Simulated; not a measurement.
The system is TaP.

```
CELL_PARAMETERS angstrom
-1.66250 1.66250 5.70070
1.66250 -1.66250 5.70070
1.66250 1.66250 -5.70070
ATOMIC_POSITIONS crystal
Ta 0.74958 0.74958 0.00000
Ta 0.49958 0.99958 0.50000
P 0.16642 0.16642 0.00000
P 0.91642 0.41642 0.50000
```

The cell is a database's computed one.

| Item | Value |
| --- | --- |
| Program | unnamed code |
| Task | single point |
| Functional | PBE |
| Potentials or basis | all-electron LAPW, scalar-relativistic |
| Cutoff | 258 eV (chosen from the basis error) |
| Basis error allowed | 0.001 eV/atom |
| k mesh | 11 × 11 × 11 |
| Occupations | fermi-dirac, width 0.05 eV |
| Spin | no spin polarisation |

On this cell: pressure 1.7 GPa; largest force 0.012 eV/Å; band gap on the k mesh none (metal or under the smearing width).

The same run follows on a disturbed copy (atoms moved at random, drawn with an rms of 0.05 Å):

```xyz
4
Lattice="-1.6625 1.6625 5.7007 1.6625 -1.6625 5.7007 1.6625 1.6625 -5.7007" Properties=species:S:1:pos:R:3 pbc="T T T"
Ta    0.0382   -0.0338    8.5562
Ta    1.6686   -0.0083    5.7199
P     0.0085   -0.0161    1.8808
P    -0.0242    1.6241    4.7301
```

Task: What changes?

Result: The energy (extrapolated to zero smearing) moves by +10.8 meV/atom; pressure 2.0 GPa; largest force 0.821 eV/Å; band gap on the k mesh none (metal or under the smearing width).

Forces in eV/Å, atoms in the order of the input:
```
Ta  -0.678  0.208 -0.329
Ta  -0.146 -0.368 -0.624
P    0.223 -0.114  0.464
P    0.601  0.274  0.488
```

Stress tensor (GPa, compression positive):
```
1.52 0.05 0.41
0.05 1.83 0.19
0.41 0.19 2.76
```

The runs don't all hold the same shells in valence.

Time and hardware: of two timed runs behind this (PBE single point; inputs of 4 atoms), the shorter needed 2.1 min of wall time and the longer 15 min, on 2 threads of Arm Neoverse V1. Launch command: `dft run input.yaml --threads 2 --pin off --max-ram 6144MiB --backend cpu --events-out ev --progress --plain --runs-dir out`. The hosts were shared, so the times are rough. The program was a development build.
